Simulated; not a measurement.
# CdS (Greenockite) (P6_3mc): a series of runs, part 2 of 2

**3. Projected density of states, PBE+D3(BJ), collinear spin, ferromagnetic start**

input.yaml reads:

```yaml
crystal:
  lattice: { a: 4.15, b: 4.15, c: 6.737, alpha: 90.0, beta: 90.0, gamma: 120.0 }
  atoms:
    - { symbol: Cd, position: [0.6666666667, 0.3333333333, 0.5], spin: 0.5 }
    - { symbol: Cd, position: [0.3333333333, 0.6666666667, 0.0], spin: 0.5 }
    - { symbol: S, position: [0.6666666667, 0.3333333333, 0.875] }
    - { symbol: S, position: [0.3333333333, 0.6666666667, 0.375] }
kpoints:
  mp_grid: { grid: [7, 7, 4] }
  band_path:
    path:
      - [0.0, 0.0, 0.0]
      - [0.5, 0.0, 0.0]
      - [0.3333333333, 0.3333333333, 0.0]
      - [0.0, 0.0, 0.0]
      - [0.0, 0.0, 0.5]
      - [0.5, 0.0, 0.5]
      - [0.3333333333, 0.3333333333, 0.5]
      - [0.0, 0.0, 0.5]
    npoints: 10
scf:
  occupations: { method: fermi_dirac, width: 0.01 }
hamiltonian:
  xc: pbe
  dispersion: d3bj
  pseudopotentials: { kind: all_electron, datasets: crystal }
magnetization:
  spin_polarized: true
output:
  forces: true
  stress: true
  eigenvalues: true
  fatbands: false
  dos: { projected: true, de: 0.1, e_range: [-10, 8] }
```

Potentials or basis: all-electron PAW datasets made for the crystal.

Run with:

```console
$ dft run input.yaml --threads 2 --pin off --max-ram 6144MiB --backend cpu --events-out ev --progress --plain --runs-dir out
```

Run time: 81 s. Hardware: 2 threads of Arm Neoverse V2, shared host; peak memory 1.5 GiB.

Results (log left out):

```yaml
Free_energy: -326200.0484 eV
Pressure: -0.1 GPa
Largest_force: 0.066 eV/Å
Band_gap_on_the_k_mesh: 1.20 eV, direct
Band_gap_along_the_path: 1.20 eV, direct
Net_moment: 0.00 μB per cell
Absolute_moment: 0.00 μB per cell
```

Forces in eV/Å, atoms in the order of the input:
```
Cd   0.000  0.000 -0.066
Cd   0.000  0.000 -0.066
S    0.000  0.000  0.066
S    0.000  0.000  0.066
```

Stress tensor (GPa, compression positive):
```
-0.28  0.00  0.00
 0.00 -0.28  0.00
 0.00  0.00  0.38
```

Levels at the corners of the path, in eV from the valence-band top:
Spin up:
| point | band 24 | band 25 | band 26 | band 27 | band 28 | band 29 |
| --- | --- | --- | --- | --- | --- | --- |
| Γ | -0.04 | 0.00 | 0.00 | 1.20 | 2.79 | 6.46 |
| M | -1.84 | -1.28 | -0.72 | 3.70 | 3.89 | 5.11 |
| K | -1.82 | -1.82 | -1.59 | 4.66 | 5.07 | 5.07 |
| Γ | -0.04 | 0.00 | 0.00 | 1.20 | 2.79 | 6.46 |
| A | -0.39 | -0.39 | -0.39 | 2.84 | 2.84 | 6.17 |
| L | -1.32 | -1.31 | -1.31 | 3.48 | 3.48 | 5.39 |
| H | -2.37 | -1.10 | -1.10 | 4.39 | 4.39 | 6.09 |
| A | -0.39 | -0.39 | -0.39 | 2.84 | 2.84 | 6.17 |
Spin down:
```tsv
point	band 22	band 23	band 24	band 25	band 26	band 27	band 28	band 29	band 30	band 31
Γ	-0.75	-0.75	-0.04	0.00	0.00	1.20	2.79	6.46	6.46	6.79
M	-3.46	-2.61	-1.84	-1.28	-0.72	3.70	3.89	5.11	6.37	6.99
K	-3.63	-3.04	-1.82	-1.82	-1.59	4.66	5.07	5.07	7.14	7.41
Γ	-0.75	-0.75	-0.04	0.00	0.00	1.20	2.79	6.46	6.46	6.79
A	-2.45	-0.39	-0.39	-0.39	-0.39	2.84	2.84	6.17	6.17	6.81
L	-4.07	-1.32	-1.32	-1.31	-1.31	3.48	3.48	5.39	5.39	7.87
H	-3.96	-2.37	-2.37	-1.10	-1.10	4.39	4.39	6.09	6.09	6.46
A	-2.45	-0.39	-0.39	-0.39	-0.39	2.84	2.84	6.17	6.17	6.81
```

States per cell in windows of 0.5 eV (zero at the valence-band top; states under -8 eV left out):
```csv
from (eV),up,down,Cd1 d up,Cd1 d down,Cd2 d up,Cd2 d down,S3 p up,S3 p down
-8.0,1.25,1.25,0.56,0.56,0.56,0.56,0.03,0.03
-7.5,7.27,7.27,3.37,3.37,3.37,3.37,0.06,0.06
-7.0,1.48,1.48,0.65,0.65,0.65,0.65,0.01,0.01
-6.5,0.00,0.00,0.00,0.00,0.00,0.00,0.00,0.00
-6.0,0.00,0.00,0.00,0.00,0.00,0.00,0.00,0.00
-5.5,0.00,0.00,0.00,0.00,0.00,0.00,0.00,0.00
-5.0,0.00,0.00,0.00,0.00,0.00,0.00,0.00,0.00
-4.5,0.05,0.05,0.00,0.00,0.00,0.00,0.01,0.01
-4.0,1.03,1.03,0.02,0.02,0.02,0.02,0.17,0.17
-3.5,0.47,0.47,0.02,0.02,0.02,0.02,0.08,0.08
-3.0,0.32,0.32,0.01,0.01,0.01,0.01,0.06,0.06
-2.5,0.57,0.57,0.02,0.02,0.02,0.02,0.12,0.12
-2.0,0.94,0.94,0.03,0.03,0.03,0.03,0.22,0.22
-1.5,1.27,1.27,0.05,0.05,0.05,0.05,0.33,0.33
-1.0,1.01,1.01,0.04,0.04,0.04,0.04,0.27,0.27
-0.5,0.33,0.33,0.02,0.02,0.02,0.02,0.10,0.10
0.0,0.00,0.00,0.00,0.00,0.00,0.00,0.00,0.00
0.5,0.00,0.00,0.00,0.00,0.00,0.00,0.00,0.00
1.0,0.00,0.00,0.00,0.00,0.00,0.00,0.00,0.00
1.5,0.01,0.01,0.00,0.00,0.00,0.00,0.00,0.00
2.0,0.03,0.03,0.00,0.00,0.00,0.00,0.00,0.00
2.5,0.08,0.08,0.00,0.00,0.00,0.00,0.01,0.01
3.0,0.24,0.24,0.00,0.00,0.00,0.00,0.02,0.02
3.5,0.65,0.65,0.00,0.00,0.00,0.00,0.05,0.05
4.0,0.72,0.72,0.01,0.01,0.01,0.01,0.05,0.05
4.5,0.27,0.27,0.00,0.00,0.00,0.00,0.02,0.02
5.0,0.38,0.38,0.01,0.01,0.01,0.01,0.03,0.03
5.5,1.13,1.13,0.02,0.02,0.02,0.02,0.08,0.08
6.0,0.44,0.44,0.01,0.01,0.01,0.01,0.03,0.03
6.5,0.77,0.77,0.01,0.01,0.01,0.01,0.03,0.03
7.0,0.90,0.90,0.01,0.01,0.01,0.01,0.05,0.05
7.5,0.37,0.37,0.01,0.01,0.01,0.01,0.03,0.03
```

Caveat: the program warned that the printed levels may be off, so bands, gaps and densities of states are rough; the starting moments weren't kept.

**4. Single point, B88-PBE, collinear spin, ferrimagnetic start, 23.61 Å³/atom (volume scaled by 0.94)**

input.yaml reads:

```yaml
crystal:
  lattice:
    - [4.0652823512, 0.0, 0.0]
    - [-2.0326411756, 3.5206377897, 0.0]
    - [0.0, 0.0, 6.5994716144]
  atoms:
    - { symbol: Cd, position: [0.6666666667, 0.3333333333, 0.5], spin: 0.5 }
    - { symbol: Cd, position: [0.3333333333, 0.6666666667, 0.0], spin: -0.25 }
    - { symbol: S, position: [0.6666666667, 0.3333333333, 0.875] }
    - { symbol: S, position: [0.3333333333, 0.6666666667, 0.375] }
kpoints:
  mp_grid: { grid: [7, 7, 4] }
scf:
  occupations: { method: tetrahedron }
hamiltonian:
  xc: { exchange: b88, correlation: pbe }
  pseudopotentials:
    kind: all_electron
    lapw: { basis_error: 0.0005 }
    relativity: none
magnetization:
  spin_polarized: true
output:
  forces: true
  stress: true
  eigenvalues: true
```

Potentials or basis: all-electron LAPW, non-relativistic.

Run with:

```console
$ dft run input.yaml --threads 2 --pin off --max-ram 6144MiB --backend cpu --events-out ev --progress --plain --runs-dir out
```

What it wrote:

```text
Warning: output.forces, output.stress, relax.cell or npt_langevin: where a Kohn–Sham band that disperses or a degenerate level is filled in part under the method tetrahedron, the forces or the stress that this run publishes need not agree with its energy (scf.occupations.method in the input reference, under Limitations); prefer a smearing scheme for the forces or the stress
Warning: RAYON_NUM_THREADS=2 ignored (pool sized by the plan → 2); use --threads N
LAPW: plane waves up to 8.574 Å⁻¹, error target 5.0e-4 eV per atom; S in spheres of 1.078 Å, 14 of its electrons in bands, Dirac shells []; Cd in spheres of 1.397 Å, 20 of its electrons in bands, Dirac shells [] (how accurate: hamiltonian.pseudopotentials.lapw.basis_error, Limitations)
Engine: dft, aarch64-unknown-linux-gnu
Pseudopotentials: kind: all_electron
Pseudopotential: Cd, LAPW, valence charge 20, lapw/all_electron/none/Cd, Schrödinger's equation, point nucleus
Pseudopotential: S, LAPW, valence charge 14, lapw/all_electron/none/S, Schrödinger's equation, point nucleus
[... 63 lines left out ...]
--- Forces (eV/Å), atoms counted from 1 ---
  atom   1  Cd    -0.00000000    -0.00000000    -0.09918344
  atom   2  Cd     0.00000000     0.00000000    -0.09918347
  atom   3  S      0.00000000    -0.00000000     0.09918356
  atom   4  S      0.00000000     0.00000000     0.09918342
  max |Σ_I F_I| component: 7.84e-8 eV/Å
--- Stress (GPa, compression-positive) ---
        8.745468       0.000000       0.000000
        0.000000       8.745468      -0.000000
        0.000000      -0.000000       9.550397
  P = ⅓ Tr σ = 9.0138 GPa (90.138 kbar)
--- Band table (eV; the first three rows and the last of 56) ---
  k-point 0 ↑: bands = ["-194.5403", "-194.5402", "-140.6396", "-140.6396", "-140.6380", "-140.6380", "-140.6380", "-140.6380", "-84.6964", "-84.6963", "-51.8953", "-51.8949", "-51.8949", "-51.8947", "-51.8947", "-51.8942", "-3.8760", "-3.4824", "0.0824", "0.1062", "0.1062", "0.1940", "0.1940", "0.5148", "0.5148", "0.6112", "0.6112", "1.0671", "4.0809", "7.7186", "7.7186", "8.4795", "8.5238", "8.5238", "10.3619", "11.9078", "15.1378", "15.1378", "15.4651", "16.2537", "16.2537", "16.5076"]
  k-point 1 ↑: bands = ["-194.5403", "-194.5402", "-140.6396", "-140.6396", "-140.6380", "-140.6380", "-140.6380", "-140.6380", "-84.6964", "-84.6963", "-51.8951", "-51.8949", "-51.8949", "-51.8948", "-51.8948", "-51.8943", "-3.8127", "-3.5328", "0.1155", "0.1155", "0.1414", "0.1775", "0.1775", "0.5320", "0.5320", "0.6003", "0.6003", "0.7753", "4.7214", "7.5633", "7.8298", "7.8298", "8.3986", "8.3986", "11.1607", "11.9750", "15.0274", "15.1881", "15.1881", "15.8913", "15.9399", "15.9399"]
  k-point 2 ↑: bands = ["-194.5403", "-194.5402", "-140.6396", "-140.6396", "-140.6380", "-140.6380", "-140.6380", "-140.6380", "-84.6964", "-84.6964", "-51.8948", "-51.8948", "-51.8948", "-51.8948", "-51.8947", "-51.8947", "-3.6663", "-3.6663", "0.1429", "0.1429", "0.1429", "0.1429", "0.3625", "0.3625", "0.5693", "0.5693", "0.5693", "0.5693", "6.0830", "6.0830", "8.1071", "8.1071", "8.1071", "8.1071", "11.9430", "11.9430", "14.9491", "14.9491", "15.4515", "15.4515", "15.4515", "15.4515"]
  k-point 27 ↓: bands = ["-194.5403", "-194.5402", "-140.6396", "-140.6396", "-140.6380", "-140.6380", "-140.6380", "-140.6380", "-84.6963", "-84.6963", "-51.8956", "-51.8956", "-51.8953", "-51.8953", "-51.8945", "-51.8945", "-3.4054", "-3.4054", "0.2724", "0.2724", "0.3052", "0.3052", "0.4997", "0.4997", "0.5612", "0.5612", "1.2001", "1.2001", "4.6086", "4.6086", "6.0991", "6.0991", "7.3300", "7.3300", "13.3245", "13.3245", "14.7016", "14.7016", "15.3971", "15.3971", "17.3079", "17.3079"]
```

Run time: 78 s. Hardware: 2 threads of Arm Neoverse V2, shared host; peak memory 0.62 GiB.

Results:

* Free energy: -319243.9341 eV
* Pressure: 9.0 GPa
* Largest force: 0.099 eV/Å
* Band gap on the k mesh: 1.84 eV, direct
* Net moment: 0.00 μB per cell
* Absolute moment: 0.00 μB per cell

Caveat: relativity is left out, which matters for the heavier elements; with tetrahedron occupations forces and stress needn't match the slope of the energy; the starting moments weren't kept.

**5. Single point, B88-PBE, collinear spin, ferrimagnetic start, 24.12 Å³/atom (volume scaled by 0.96)**

Edit input.yaml of step 4 so:

```diff
@@ -2,5 +2,5 @@
   lattice:
-    - [4.0652823512, 0.0, 0.0]
-    - [-2.0326411756, 3.5206377897, 0.0]
-    - [0.0, 0.0, 6.5994716144]
+    - [4.0939120434, 0.0, 0.0]
+    - [-2.0469560217, 3.5454318304, 0.0]
+    - [0.0, 0.0, 6.6459482979]
   atoms:
```

Run with:

```console
$ dft run input.yaml --threads 2 --pin off --max-ram 6144MiB --backend cpu --events-out ev --progress --plain --runs-dir out
```

Run time: 77 s. Hardware: 2 threads of Arm Neoverse V2, shared host; peak memory 0.62 GiB.

The run converged. Its results:

| Property | Result |
| --- | --- |
| Free energy | -319244.0357 eV |
| Pressure | 7.2 GPa |
| Largest force | 0.094 eV/Å |
| Band gap on the k mesh | 1.79 eV, direct |
| Net moment | 0.00 μB per cell |
| Absolute moment | 0.00 μB per cell |

Caveat: relativity is left out, which matters for the heavier elements; with tetrahedron occupations forces and stress needn't match the slope of the energy; the starting moments weren't kept.

**6. Single point, B88-PBE, collinear spin, ferrimagnetic start, 24.62 Å³/atom (volume scaled by 0.98)**

Edit input.yaml of step 5 so:

```diff
@@ -2,5 +2,5 @@
   lattice:
-    - [4.0939120434, 0.0, 0.0]
-    - [-2.0469560217, 3.5454318304, 0.0]
-    - [0.0, 0.0, 6.6459482979]
+    - [4.1221468118, 0.0, 0.0]
+    - [-2.0610734059, 3.5698838571, 0.0]
+    - [0.0, 0.0, 6.6917838725]
   atoms:
```

Potentials or basis: all-electron LAPW, non-relativistic.

Run with:

```console
$ dft run input.yaml --threads 2 --pin off --max-ram 6144MiB --backend cpu --events-out ev --progress --plain --runs-dir out
```

Run time: 77 s. Hardware: 2 threads of Arm Neoverse V2, shared host; peak memory 0.61 GiB.

It converged, with:

| Quantity | Value |
| --- | --- |
| Free energy | -319244.1157 eV |
| Pressure | 5.6 GPa |
| Largest force | 0.089 eV/Å |
| Band gap on the k mesh | 1.75 eV, direct |
| Net moment | 0.00 μB per cell |
| Absolute moment | 0.00 μB per cell |

Caveat: relativity is left out, which matters for the heavier elements; with tetrahedron occupations forces and stress needn't match the slope of the energy; the starting moments weren't kept.

**7. Single point, B88-PBE, collinear spin, ferrimagnetic start, 25.12 Å³/atom**

Edit input.yaml of step 6 so:

```diff
@@ -2,5 +2,5 @@
   lattice:
-    - [4.1221468118, 0.0, 0.0]
-    - [-2.0610734059, 3.5698838571, 0.0]
-    - [0.0, 0.0, 6.6917838725]
+    - [4.15, 0.0, 0.0]
+    - [-2.075, 3.5940054257, 0.0]
+    - [0.0, 0.0, 6.737]
   atoms:
```

Run with:

```console
$ dft run input.yaml --threads 2 --pin off --max-ram 6144MiB --backend cpu --events-out ev --progress --plain --runs-dir out
```

It took 77 s on 2 threads of Arm Neoverse V2, shared host; peak memory 0.61 GiB.

The run converged. Its results:

| Property | Result |
| --- | --- |
| Free energy | -319244.1765 eV |
| Pressure | 4.1 GPa |
| Largest force | 0.085 eV/Å |
| Band gap on the k mesh | 1.70 eV, direct |
| Net moment | 0.00 μB per cell |
| Absolute moment | 0.00 μB per cell |

Caveat: relativity is left out, which matters for the heavier elements; with tetrahedron occupations forces and stress needn't match the slope of the energy; the starting moments weren't kept.

**8. Single point, B88-PBE, collinear spin, ferrimagnetic start, 25.62 Å³/atom (volume scaled by 1.02)**

Edit input.yaml of step 7 so:

```diff
@@ -2,5 +2,5 @@
   lattice:
-    - [4.15, 0.0, 0.0]
-    - [-2.075, 3.5940054257, 0.0]
-    - [0.0, 0.0, 6.737]
+    - [4.1774842447, 0.0, 0.0]
+    - [-2.0887421223, 3.6178074798, 0.0]
+    - [0.0, 0.0, 6.7816171943]
   atoms:
```

Run with:

```console
$ dft run input.yaml --threads 2 --pin off --max-ram 6144MiB --backend cpu --events-out ev --progress --plain --runs-dir out
```

It took 76 s on 2 threads of Arm Neoverse V2, shared host; peak memory 0.61 GiB.

The run converged. Its results:

```
Free energy            : -319244.2197 eV
Pressure               : 2.8 GPa
Largest force          : 0.081 eV/Å
Band gap on the k mesh : 1.66 eV, direct
Net moment             : 0.00 μB per cell
Absolute moment        : 0.00 μB per cell
```

Caveat: relativity is left out, which matters for the heavier elements; with tetrahedron occupations forces and stress needn't match the slope of the energy; the starting moments weren't kept.

**9. Single point, B88-PBE, collinear spin, ferrimagnetic start, 26.13 Å³/atom (volume scaled by 1.04)**

Edit input.yaml of step 8 so:

```diff
@@ -2,5 +2,5 @@
   lattice:
-    - [4.1774842447, 0.0, 0.0]
-    - [-2.0887421223, 3.6178074798, 0.0]
-    - [0.0, 0.0, 6.7816171943]
+    - [4.2046115259, 0.0, 0.0]
+    - [-2.1023057629, 3.6413003944, 0.0]
+    - [0.0, 0.0, 6.8256549035]
   atoms:
```

Potentials or basis: all-electron LAPW, non-relativistic.

Run with:

```console
$ dft run input.yaml --threads 2 --pin off --max-ram 6144MiB --backend cpu --events-out ev --progress --plain --runs-dir out
```

Wall time 77 s (2 threads of Arm Neoverse V2, shared host); peak memory 0.6 GiB.

It converged, with:

```yaml
Free_energy: -319244.2473 eV
Pressure: 1.6 GPa
Largest_force: 0.076 eV/Å
Band_gap_on_the_k_mesh: 1.61 eV, direct
Net_moment: 0.00 μB per cell
Absolute_moment: 0.00 μB per cell
```

Caveat: relativity is left out, which matters for the heavier elements; with tetrahedron occupations forces and stress needn't match the slope of the energy; the starting moments weren't kept.

**10. Single point, B88-PBE, collinear spin, ferrimagnetic start, 26.63 Å³/atom (volume scaled by 1.06)**

Edit input.yaml of step 9 so:

```diff
@@ -2,5 +2,5 @@
   lattice:
-    - [4.2046115259, 0.0, 0.0]
-    - [-2.1023057629, 3.6413003944, 0.0]
-    - [0.0, 0.0, 6.8256549035]
+    - [4.2313932131, 0.0, 0.0]
+    - [-2.1156966065, 3.6644940159, 0.0]
+    - [0.0, 0.0, 6.8691315847]
   atoms:
```

Run with:

```console
$ dft run input.yaml --threads 2 --pin off --max-ram 6144MiB --backend cpu --events-out ev --progress --plain --runs-dir out
```

Wall time 77 s (2 threads of Arm Neoverse V2, shared host); peak memory 0.6 GiB.

It converged, with:

```yaml
Free_energy: -319244.2607 eV
Pressure: 0.5 GPa
Largest_force: 0.072 eV/Å
Band_gap_on_the_k_mesh: 1.57 eV, direct
Net_moment: 0.00 μB per cell
Absolute_moment: 0.00 μB per cell
```

Caveat: relativity is left out, which matters for the heavier elements; with tetrahedron occupations forces and stress needn't match the slope of the energy; the starting moments weren't kept.

**11. Equation of state, B88-PBE, collinear spin, ferrimagnetic start**

Potentials or basis: all-electron LAPW, non-relativistic.

No new run: the results of the series are fitted here.

Results:

```yaml
Equilibrium_volume: "26.90 Å³/atom (rough: see the caveat)"
Bulk_modulus_at_fixed_shape_and_positions: 52 GPa (rough)
```

Energy against volume, from the lowest point:
```
volume (Å³/atom)  energy (meV/atom)
          23.614              81.64
          24.116              56.26
          24.618              36.25
          25.121              21.07
          25.623              10.24
          26.126               3.35
          26.628               0.00
```

Caveat: the minimum lies near or beyond the end of the volumes run; the cell was scaled at fixed shape and fractional positions, which overstates the stiffness of a crystal with free parameters, most of all of layers and chains; relativity is left out, which matters for the heavier elements; with tetrahedron occupations forces and stress needn't match the slope of the energy; the starting moments weren't kept.

**12. Overview**

| task | level | potentials or basis | spin | k mesh | cutoff (eV) | smearing | basis error allowed | gap on the mesh (eV) | pressure (GPa) | moment (μB) | largest force (eV/Å) |
| --- | --- | --- | --- | --- | --- | --- | --- | --- | --- | --- | --- |
| density of states | PBE-LYP | all-electron LAPW, point nuclei | non-collinear, ferromagnetic start | 5 × 5 × 3 | 267 | methfessel-paxton 0.15 eV | 0.0005 eV/atom | 1.13 | 5.4 | 0.00 | 0.06 |
| projected density of states | PBE+D3(BJ) | all-electron PAW datasets made for the crystal | collinear, ferromagnetic start | 7 × 7 × 4 | 260 | fermi-dirac 0.01 eV | - | 1.20 | -0.1 | 0.00 | 0.07 |
| equation of state | B88-PBE | all-electron LAPW, non-relativistic | collinear, ferrimagnetic start | 7 × 7 × 4 | - | tetrahedron | 0.0005 eV/atom | - | - | - | - |

Alike in all rows: cell as given.

Caveats: the starting moments weren't kept; the program listed the state as in doubt (some runs); the program warned that the printed levels may be off, so bands, gaps and densities of states are rough (some runs); the minimum lies near or beyond the end of the volumes run (some runs); the cell was scaled at fixed shape and fractional positions, which overstates the stiffness of a crystal with free parameters, most of all of layers and chains (some runs); relativity is left out, which matters for the heavier elements (some runs); with tetrahedron occupations forces and stress needn't match the slope of the energy (some runs).

Compare energies only between runs with the same functional and basis.

**13. How close it comes**

Step 2. Measured gap of CdS: 2.5809 eV (quoted in “Isotope dependence of band-gap energy”, 2008, arxiv:0807.2152). This calculation gives 1.13 eV (-1.45 eV). So large a miss can be the level of theory's own, or it may mean another phase, state or a wrong row. Spin-orbit coupling on Cd is left out. The value is that of PBE-LYP, without temperature or zero-point motion.

Step 3. A measured gap of CdS is 2.5809 eV (quoted in “Isotope dependence of band-gap energy”, 2008, arxiv:0807.2152); the calculated 1.20 eV misses it by -1.38 eV. So large a miss can be the level of theory's own, or it may mean another phase, state or a wrong row. Spin-orbit coupling on Cd is left out. The value is that of PBE+D3(BJ), without temperature or zero-point motion. Semilocal functionals fall short of measured gaps as a rule.
